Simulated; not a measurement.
Runs of the program on ThPb3. The structure is cubic, space group Pm-3m (No. 221). Conventional cell: a = 4.855 Å, b = 4.855 Å, c = 4.855 Å, α = 90.00°, β = 90.00°, γ = 90.00°. Th (site symmetry m-3m) has 12 Pb at 3.43 Å as nearest neighbours. Pb (site symmetry 4/mmm) has 4 Th at 3.43 Å and 8 Pb at 3.43 Å as nearest neighbours.

```csv
task,level,cutoff (eV),basis error allowed,pressure (GPa)
band structure,r2SCAN,149,0.002 eV/atom,(a)
single point,PBEsol,162,0.001 eV/atom,-0.9
band structure,LDA,149,0.002 eV/atom,-2.6
band structure,PBEsol,149,0.002 eV/atom,-0.9
```

Alike in all rows: potentials or basis all-electron LAPW, scalar-relativistic; no spin polarisation; cell as given; k mesh 6 × 6 × 6; smearing fermi-dirac 0.05 eV.

Fill in the values left out.

(a) 1.6.

Not every run made on this cell is shown here.

Cost: 4 timed runs behind this (inputs of 4 atoms) needed 9.9 to 24 s of wall time each, on 4 threads of Arm Neoverse V2 or Intel Xeon Platinum 8375C (Ice Lake). The hosts were shared, so the times are rough. The program was a development build.
